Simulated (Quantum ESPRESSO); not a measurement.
# AlPt (P1) in Quantum ESPRESSO: tuning ranks

Aim: find the choice of ranks that runs AlPt fastest, at PBE. This setting moves, with any that are tied to it; all else stays.

All numbers are computed with Quantum ESPRESSO 7.5; they aren't measurements. Logs are shortened: lines on timing, memory, paths and dates and some standing lists are left out, and cuts for length are marked.

## Step 1: The cell of the first run

The typed cell holds 2 atoms: a = 3.092 Å, b = 3.092 Å, c = 3.092 Å, α = 90.00°, β = 90.00°, γ = 90.00°.

The cell comes from a database or a generator and needn't be the stable form of this composition.

The cell isn't the ideal one: atoms moved at random, drawn with an rms of 0.1 Å.

## Step 2: With ranks 56

The input, pw.in:

```
&CONTROL
  calculation = 'scf'
  prefix = 'pwscf'
  outdir = './tmp'
  pseudo_dir = './pseudo'
  tprnfor = .true.
  tstress = .true.
  disk_io = 'nowf'
/
&SYSTEM
  ibrav = 0
  nat = 2
  ntyp = 2
  ecutwfc = 70
  nbnd = 17
  occupations = 'smearing'
  smearing = 'fd'
  degauss = 0.00734986
/
&ELECTRONS
  conv_thr = 4d-10
  electron_maxstep = 80
  mixing_beta = 0.5
/
ATOMIC_SPECIES
Pt   195.0840 78_Pt_18_2.2_2.4_pbe_n_v1.0.upf
Al    26.9815 13_Al_3_1.9_1.9_pbe_n_v1.0.upf
CELL_PARAMETERS angstrom
   3.0915460000    0.0000000000    0.0000000000
   0.0000000000    3.0915460000    0.0000000000
   0.0000000000    0.0000000000    3.0915460000
ATOMIC_POSITIONS crystal
Pt     0.4990670000    0.4901850000    0.5036350000
Al    -0.0354200000   -0.0198520000    0.0110830000
K_POINTS automatic
9 9 9 0 0 0
```

Potentials or basis: SPMS 1.0 PBE.

The run is started by

```bash
OMP_NUM_THREADS=1 mpirun -n 56 pw.x -nk 14 -in pw.in > pw.out
```

Wall time 6 s (56 MPI ranks of Arm Neoverse N1, host not shared); peak memory 2.8 GiB.

The run converged. Its results:

```yaml
Free_energy: -3583.8076 eV
Pressure: 0.4 GPa
Largest_force: 0.449 eV/Å
Band_gap_on_the_k_mesh: none (metal or under the smearing width)
```

## Step 3: With ranks 48

pw.in is that of step 2.

Potentials or basis: SPMS 1.0 PBE.

The run is started by

```bash
OMP_NUM_THREADS=1 mpirun -n 48 pw.x -nk 12 -in pw.in > pw.out
```

Wall time 6.6 s (48 MPI ranks of Arm Neoverse N1, host not shared); peak memory 2.4 GiB.

It converged, with:

```
Free energy            : -3583.8076 eV
Pressure               : 0.4 GPa
Largest force          : 0.449 eV/Å
Band gap on the k mesh : none (metal or under the smearing width)
```

## Step 4: With ranks 28

pw.in is that of step 3.

The run is started by

```bash
OMP_NUM_THREADS=1 mpirun -n 28 pw.x -nk 14 -in pw.in > pw.out
```

Wall time 9.2 s (28 MPI ranks of Arm Neoverse N1, host not shared); peak memory 1.4 GiB.

Results (log left out):

| Property | Result |
| --- | --- |
| Free energy | -3583.8076 eV |
| Pressure | 0.4 GPa |
| Largest force | 0.449 eV/Å |
| Band gap on the k mesh | none (metal or under the smearing width) |

## Step 5: With ranks 16

pw.in is that of step 4.

The run is started by

```bash
OMP_NUM_THREADS=1 mpirun -n 16 pw.x -nk 8 -in pw.in > pw.out
```

It took 14 s on 16 MPI ranks of Arm Neoverse N1, host not shared; peak memory 0.96 GiB.

It converged, with:

```yaml
Free_energy: -3583.8076 eV
Pressure: 0.4 GPa
Largest_force: 0.449 eV/Å
Band_gap_on_the_k_mesh: none (metal or under the smearing width)
```

## Step 6: With ranks 8

pw.in is that of step 5.

Potentials or basis: SPMS 1.0 PBE.

The run is started by

```bash
OMP_NUM_THREADS=1 mpirun -n 8 pw.x -nk 8 -in pw.in > pw.out
```

Run time: 24 s. Hardware: 8 MPI ranks of Arm Neoverse N1, host not shared; peak memory 0.56 GiB.

Results (log left out):

* Free energy: -3583.8076 eV
* Pressure: 0.4 GPa
* Largest force: 0.449 eV/Å
* Band gap on the k mesh: none (metal or under the smearing width)

## Step 7: With ranks 4

pw.in is that of step 6.

The run is started by

```bash
OMP_NUM_THREADS=1 mpirun -n 4 pw.x -nk 4 -in pw.in > pw.out
```

Run time: 46 s. Hardware: 4 MPI ranks of Arm Neoverse N1, host not shared; peak memory 0.4 GiB.

Results (log left out):

```
Free energy            : -3583.8076 eV
Pressure               : 0.4 GPa
Largest force          : 0.449 eV/Å
Band gap on the k mesh : none (metal or under the smearing width)
```

## Step 8: With ranks 2

pw.in is that of step 7.

The run is started by

```bash
OMP_NUM_THREADS=1 mpirun -n 2 pw.x -nk 2 -in pw.in > pw.out
```

Wall time 87 s (2 MPI ranks of Arm Neoverse N1, host not shared); peak memory 0.28 GiB.

Results (log left out):

- Free energy: -3583.8076 eV
- Pressure: 0.4 GPa
- Largest force: 0.449 eV/Å
- Band gap on the k mesh: none (metal or under the smearing width)

## Step 9: With ranks 1

pw.in is that of step 8.

Potentials or basis: SPMS 1.0 PBE.

The run is started by

```bash
OMP_NUM_THREADS=1 mpirun -n 1 pw.x -in pw.in > pw.out
```

pw.out:

```text
This program is part of the open-source Quantum ESPRESSO suite
     for quantum simulation of materials; please cite
         "P. Giannozzi et al., J. Phys.:Condens. Matter 21 395502 (2009);
         "P. Giannozzi et al., J. Phys.:Condens. Matter 29 465901 (2017);
         "P. Giannozzi et al., J. Chem. Phys. 152 154105 (2020);
     in publications or presentations arising from this work. More details at

     Subspace diagonalization in iterative solution of the eigenvalue problem:
     a serial algorithm will be used

     G-vector sticks info
     --------------------
     sticks:   dense  smooth     PW     G-vecs:    dense   smooth      PW
     Sum         761     761    233                15791    15791    2601

     Using Slab Decomposition

     bravais-lattice index     =            0
     lattice parameter (alat)  =       5.8422  a.u.
     unit-cell volume          =     199.3994 (a.u.)^3
     number of atoms/cell      =            2
     number of atomic types    =            2
     number of electrons       =        21.00
     number of Kohn-Sham states=           17
     kinetic-energy cutoff     =      70.0000  Ry
     charge density cutoff     =     280.0000  Ry
     scf convergence threshold =      4.0E-10
     mixing beta               =       0.5000
     number of iterations used =            8  plain     mixing
     Exchange-correlation= PBE
                           (   1   4   3   4   0   0   0)

     celldm(1)=   5.842175  celldm(2)=   0.000000  celldm(3)=   0.000000
     celldm(4)=   0.000000  celldm(5)=   0.000000  celldm(6)=   0.000000

     crystal axes: (cart. coord. in units of alat)
               a(1) = (   1.000000   0.000000   0.000000 )
               a(2) = (   0.000000   1.000000   0.000000 )
               a(3) = (   0.000000   0.000000   1.000000 )

     reciprocal axes: (cart. coord. in units 2 pi/alat)
               b(1) = (  1.000000  0.000000  0.000000 )
               b(2) = (  0.000000  1.000000  0.000000 )
               b(3) = (  0.000000  0.000000  1.000000 )

     PseudoPot. # 1 for Pt read from file:
     78_Pt_18_2.2_2.4_pbe_n_v1.0.upf
     Pseudo is Norm-conserving + core correction, Zval = 18.0
     Generated using ONCVPSP code by D. R. Hamann
     Using radial grid of 1376 points,  8 beta functions with:
                l(1) =   0
                l(2) =   0
                l(3) =   1
                l(4) =   1
                l(5) =   2
                l(6) =   2
                l(7) =   3
                l(8) =   3

     PseudoPot. # 2 for Al read from file:
     13_Al_3_1.9_1.9_pbe_n_v1.0.upf
     Pseudo is Norm-conserving + core correction, Zval =  3.0
     Generated using ONCVPSP code by D. R. Hamann
     Using radial grid of 1872 points,  6 beta functions with:
                l(1) =   0
                l(2) =   0
                l(3) =   1
                l(4) =   1
                l(5) =   2
                l(6) =   2

     atomic species   valence    mass     pseudopotential
     Pt               18.00   195.08400     Pt( 1.00)
     Al                3.00    26.98150     Al( 1.00)

     No symmetry found

   Cartesian axes

     site n.     atom                  positions (alat units)
         1        Pt     tau(   1) = (   0.4990670   0.4901850   0.5036350  )
         2        Al     tau(   2) = (  -0.0354200  -0.0198520   0.0110830  )

     number of k points=   365  Fermi-Dirac smearing, width (Ry)=  0.0073

     Number of k-points >= 100: set verbosity='high' to print them.

     Dense  grid:    15791 G-vectors     FFT dimensions: (  32,  32,  32)

     Initial potential from superposition of free atoms

     starting charge      20.9974, renormalised to      21.0000
     Starting wfcs are   14 randomized atomic wfcs +    3 random wfcs

     Self-consistent Calculation

     iteration #  1     ecut=    70.00 Ry     beta= 0.50
     Davidson diagonalization with overlap
     ethr =  1.00E-02,  avg # of iterations =  4.5

     Threshold (ethr) on eigenvalues was too large:
     Diagonalizing with lowered threshold

     Davidson diagonalization with overlap
     ethr =  6.02E-04,  avg # of iterations =  1.2

     total energy              =    -263.36464681 Ry
     estimated scf accuracy    <       0.12876805 Ry

     iteration #  2     ecut=    70.00 Ry     beta= 0.50
     Davidson diagonalization with overlap
     ethr =  6.13E-04,  avg # of iterations =  2.0
[... 36 lines left out ...]
     total energy              =    -263.40499940 Ry
     estimated scf accuracy    <          5.5E-09 Ry

     iteration #  8     ecut=    70.00 Ry     beta= 0.50
     Davidson diagonalization with overlap
     ethr =  2.61E-11,  avg # of iterations =  2.3

     End of self-consistent calculation

     Number of k-points >= 100: set verbosity='high' to print the bands.

     the Fermi energy is    17.0256 ev

!    total energy              =    -263.40499940 Ry
     estimated scf accuracy    <          1.8E-10 Ry
     smearing contrib. (-TS)   =      -0.00177096 Ry
     internal energy E=F+TS    =    -263.40322844 Ry

     The total energy is F=E-TS. E is the sum of the following terms:
     one-electron contribution =     -99.44089158 Ry
     hartree contribution      =      59.85489209 Ry
     xc contribution           =     -47.32040793 Ry
     ewald contribution        =    -176.49682102 Ry

     convergence has been achieved in   8 iterations

     Forces acting on atoms (cartesian axes, Ry/au):

     atom    1 type  1   force =    -0.01630671   -0.00497733    0.00370105
     atom    2 type  2   force =     0.01630671    0.00497733   -0.00370105

     Total force =     0.024673     Total SCF correction =     0.000045

     Computing stress (Cartesian axis) and pressure

          total   stress  (Ry/bohr**3)                   (kbar)     P=        4.28
   0.00000914   0.00002899  -0.00002155            1.34        4.26       -3.17
   0.00002899   0.00003843  -0.00000652            4.26        5.65       -0.96
  -0.00002155  -0.00000652   0.00003974           -3.17       -0.96        5.85

=------------------------------------------------------------------------------=
   JOB DONE.
=------------------------------------------------------------------------------=
```

Wall time 2.8 min (1 MPI rank of Arm Neoverse N1, host not shared); peak memory 0.24 GiB.

What came out:

| Quantity | Value |
| --- | --- |
| Free energy | -3583.8076 eV |
| Pressure | 0.4 GPa |
| Largest force | 0.449 eV/Å |
| Band gap on the k mesh | none (metal or under the smearing width) |

## Step 10: The series at a glance

```tsv
ranks	energy less the last converged row (meV/atom)	SCF cycles	wall time (s)
56	0.00	8	6
48	0.00	8	6.6
28	0.00	8	9.2
16	0.00	8	14
8	0.00	8	24
4	0.00	8	46
2	0.00	8	87
1	0.00	8	170
```

Fastest here: 56 (6 s), level within noise with 48; slowest of those that converged: 1 (170 s). These are single runs, one after another on one machine, so differences under about a fifth mean little.
